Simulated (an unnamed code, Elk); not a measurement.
BiF3: Fourier components of the all-electron density

```
CELL_PARAMETERS angstrom
0.00000 2.89265 2.89265
2.89265 0.00000 2.89265
2.89265 2.89265 0.00000
ATOMIC_POSITIONS crystal
Bi 0.00000 0.00000 0.00000
F 0.50000 0.50000 0.50000
F 0.25000 0.25000 0.25000
F 0.75000 0.75000 0.75000
```

Atom numbers follow the list: Bi1, F2, F3, F4.

The cell is a measured one (Crystallography Open Database entry 7202529); the temperature and pressure of the measurement aren't taken into account, and nothing was relaxed.

No spin–orbit coupling, which matters for the heavy atoms here.

The calculation used Elk 11.2.3 with local patches, DFT, PBE, all-electron APW+lo, Dirac cores, scalar-relativistic bands.

Sampling and basis: a Γ-centred 8×8×8 k mesh, Fermi–Dirac smearing of 0.0136 eV, R·Kmax = 8 on the mean sphere radius, lmax = 10, no spin polarisation; the unnamed code's LAPW agrees with Elk's plain run of this crystal within 0.15 eV in the gap (where the two part, Elk's levels and gaps are left out).

|F| is in electrons for the cell listed above (4 atoms), for atoms at rest (no thermal factor, no anomalous dispersion); h k l refer to that cell's reciprocal vectors, one member of each set of equal d and |F|.

| h k l | count | d (Å) | sin θ/λ (1/Å) | F modulus (e) |
| --- | --- | --- | --- | --- |
| 1 0 0 | 8 | 3.3401 | 0.150 | 66.34 |
| 1 0 1 | 6 | 2.8927 | 0.173 | ? |
| 1 0 -1 | 12 | 2.0454 | 0.244 | 84.91 |
| 2 1 2 | 24 | 1.7443 | 0.287 | 58.19 |
| 0 2 0 | 8 | 1.6701 | 0.299 | 57.45 |
| 2 0 2 | 6 | 1.4463 | 0.346 | 72.45 |
| 1 3 1 | 24 | 1.3272 | 0.377 | 53.12 |
| 1 2 3 | 24 | 1.2936 | 0.387 | 52.52 |
| 3 3 2 | 24 | 1.1809 | 0.423 | 64.62 |
| 3 0 2 | 24 | 1.1134 | 0.449 | 49.23 |
| 3 0 0 | 8 | 1.1134 | 0.449 | 49.19 |
| 0 2 -2 | 12 | 1.0227 | 0.489 | 59.11 |
| 1 -2 2 | 48 | 0.9779 | 0.511 | ? |
| 0 3 3 | 6 | 0.9642 | 0.519 | 45.89 |
| 1 4 1 | 24 | 0.9642 | 0.519 | 45.88 |
| 3 4 1 | 24 | 0.9147 | 0.547 | 54.96 |
| 3 -1 -1 | 24 | 0.8822 | 0.567 | 43.76 |
| 2 -2 -2 | 24 | 0.8722 | 0.573 | 43.46 |
| 4 4 4 | 8 | 0.8350 | 0.599 | 51.70 |
| 5 3 3 | 24 | 0.8101 | 0.617 | ? |

Question: Fill in the row 1 -2 2.

Answer: |F| = 46.21 e.

Question: Fill in the row 5 3 3.

Answer: |F| = 41.66 e.

Question: Fill in the row 1 0 1.

Answer: |F| = 65.02 e.

Question: What is F(000)?

Answer: The number of electrons in the cell, 110.

Wall time with 4 atoms in the input: unnamed code, 31 s, on one thread (processor not recorded). The unnamed code was a development build.
